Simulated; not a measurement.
Crystal: LaC2.

```
CELL_PARAMETERS angstrom
-1.96700 1.96700 3.28600
1.96700 -1.96700 3.28600
1.96700 1.96700 -3.28600
ATOMIC_POSITIONS crystal
La 0.00000 0.00000 0.00000
C 0.59700 0.59700 0.00000
C 0.40300 0.40300 0.00000
```

```yaml
Program: an electronic-structure code
Task: single point
Functional: PBEsol
Potentials_or_basis: built-in PAW
Cutoff: "420 eV (not typed: the program's choice for these potentials)"
k_mesh: 10 × 10 × 10
Occupations: fermi-dirac, width 0.05 eV
Spin: no spin polarisation
```

On this cell: pressure -1.1 GPa; largest force 1.296 eV/Å; band gap on the k mesh none (metal or under the smearing width).

The same run follows on a disturbed copy (atoms moved at random, drawn with an rms of 0.05 Å):

```
La C
1.0
    -1.96700    1.96700    3.28600
     1.96700   -1.96700    3.28600
     1.96700    1.96700   -3.28600
La C
1 2
Direct
  0.98861 0.99936 0.99062
  0.58544 0.59941 0.99563
  0.39976 0.39378 0.99598
```

What does the disturbed cell give?

The energy (extrapolated to zero smearing) moves by -1.6 meV/atom; pressure -2.1 GPa; largest force 0.496 eV/Å; band gap on the k mesh none (metal or under the smearing width).

Forces in eV/Å, atoms in the order of the input:
```
La  -0.018  0.134 -0.100
C   -0.085  0.030  0.487
C    0.103 -0.164 -0.387
```

Stress tensor (GPa, compression positive):
```
-2.53 -0.04  0.22
-0.04 -2.55 -0.22
 0.22 -0.22 -1.16
```

Caveats: the PAW data sets come from PBE, with cores solved anew for the run's functional, which leaves a small shift of forces and pressure; forces of over 1 eV/Å show positions far from the minimum, so gaps and moduli don't describe the material at rest (some runs).

Of two timed runs behind this (PBEsol single point; inputs of 3 atoms), the shorter needed 2.7 s of wall time and the longer 17 s, on 2 threads of Arm Neoverse V2. Launch command: `dft run input.yaml --threads 2 --pin off --max-ram 5632MiB --backend cpu --events-out ev --progress --plain --runs-dir out`. The hosts were shared with other jobs. The program was a development build.
